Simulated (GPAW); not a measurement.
The system is Ru.

```
Ru
1.0
     2.70580    0.00000    0.00000
    -1.35290    2.34329    0.00000
     0.00000    0.00000    4.28190
Ru
2
Direct
  0.66667 0.33333 0.75000
  0.33333 0.66667 0.25000
```

| Property | Result |
| --- | --- |
| Program | GPAW 26.7.0 |
| Task | relaxation of cell and atoms |
| Functional | SCAN |
| Potentials or basis | GPAW PAW data sets (gpaw-data 1.2.1) |
| Cutoff | 600 eV |
| Basis | pw |
| k mesh | 8 × 8 × 5 |
| Occupations | fermi-dirac, width 0.05 eV |
| Spin | no spin polarisation |

At the start: pressure -5.4 GPa; volume 13.57 Å³/atom.

Task: Where does the relaxation end?

Result: Over 7 steps the energy falls by 3.6 meV/atom and the volume is 13.36 Å³/atom (-1.6 %); space group P6_3/mmc (No. 194, to 0.05 Å).

Step by step:
```tsv
step	energy change (eV)	largest force (eV/Å)	pressure (GPa)	volume (Å³)
1	0.0000	0.0000	-5.38	27.15
2	-0.0049	0.0000	-3.13	26.96
3	-0.0069	0.0000	0.57	26.67
4	-0.0070	0.0000	0.51	26.68
5	-0.0070	0.0000	0.40	26.69
6	-0.0071	0.0000	0.24	26.70
7	-0.0071	0.0000	0.05	26.71
```

Final structure:
```
CELL_PARAMETERS angstrom
2.69391 0.00000 0.00000
-1.34695 2.33299 0.00000
0.00000 0.00000 4.25069
ATOMIC_POSITIONS crystal
Ru 0.66667 0.33333 0.75000
Ru 0.33333 0.66667 0.25000
```

Caveat: the real-space grid changes only in steps as the cell moves; the PAW data sets were made with another functional, which shifts forces and pressure a little.

Cost: the SCAN cell relaxation behind this (2 atoms in its input) took 8 min of wall time on one thread of Arm Neoverse V1. The host was shared with other jobs, which can slow a run.
